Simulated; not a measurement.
SiO2:

```xyz
9
Lattice="4.9166 0.0000 0.0000 -2.4583 4.2579 0.0000 0.0000 0.0000 5.4316" Properties=species:S:1:pos:R:3 pbc="T T T"
Si    2.3049    0.0000    3.6211
Si    1.3058    2.2618    0.0000
Si   -1.1524    1.9961    1.8105
O     3.2409    0.6154    2.4561
O     2.7632    2.4989    0.6455
O     1.3708    1.1435    4.2666
O     0.3049    1.7589    1.1650
O     0.7826    3.6424    4.7861
O    -1.0875    3.1144    2.9756
```

The cell comes from a database or a generator and needn't be the stable form of this composition.

```yaml
Program: an electronic-structure code
Task: relaxation of cell and atoms
Functional: PBE
Potentials_or_basis: built-in PAW
Cutoff: "420 eV (not typed: the program's choice for these potentials)"
k_mesh: 6 × 6 × 5
Occupations: fermi-dirac, width 0.05 eV
Spin: no spin polarisation
```

At the start: volume 12.63 Å³/atom.

Q: How do energy, volume and symmetry change on relaxing?

A: It ends after 10 steps and the volume is 13.36 Å³/atom (+5.7 %); space group P3_221 (No. 154, to 0.05 Å).

Step by step:
| step | energy change (eV) | largest force (eV/Å) | volume (Å³) |
| --- | --- | --- | --- |
| 1 | 0.0000 | 0.2841 | 113.71 |
| 2 | -0.0352 | 0.1413 | 115.51 |
| 3 | -0.0440 | 0.0398 | 117.53 |
| 4 | -0.0438 | 0.0397 | 118.41 |
| 5 | -0.0428 | 0.0178 | 118.94 |
| 6 | -0.0429 | 0.0011 | 118.95 |
| 7 | -0.0685 | 0.0009 | 118.95 |
| 8 | -0.0664 | 0.0048 | 119.89 |
| 9 | -0.0653 | 0.0010 | 120.22 |
| 10 | -0.0701 | 0.0011 | 120.22 |

Final structure:
```yaml
crystal:
  lattice:
    - [5.01973, 0.00000, 0.00000]
    - [-2.50987, 4.34722, 0.00000]
    - [0.00000, 0.00000, 5.50905]
  atoms:
    - { symbol: Si, position: [0.47645, 0.00000, 0.66667] }
    - { symbol: Si, position: [0.52355, 0.52355, 0.00000] }
    - { symbol: Si, position: [0.00000, 0.47645, 0.33333] }
    - { symbol: O, position: [0.74412, 0.15858, 0.46116] }
    - { symbol: O, position: [0.84142, 0.58554, 0.12783] }
    - { symbol: O, position: [0.41446, 0.25588, 0.79449] }
    - { symbol: O, position: [0.25588, 0.41446, 0.20551] }
    - { symbol: O, position: [0.58554, 0.84142, 0.87217] }
    - { symbol: O, position: [0.15858, 0.74412, 0.53884] }
```

Caveat: the plane-wave basis is chosen anew once the cell has moved, so the energies of steps on either side of that aren't comparable; the pressure holds a Pulay correction of +0.6 GPa for the finite cutoff.

Run time: the PBE cell relaxation behind this (9 atoms in its input) took 36 s of wall time on 4 threads of Arm Neoverse V1, with a peak memory of 0.44 GiB. Launch command: `dft run input.yaml --threads 4 --pin off --max-ram 11264MiB --backend cpu --events-out ev --progress --plain --runs-dir out`. The host was shared, so the time is rough. The program was a development build.
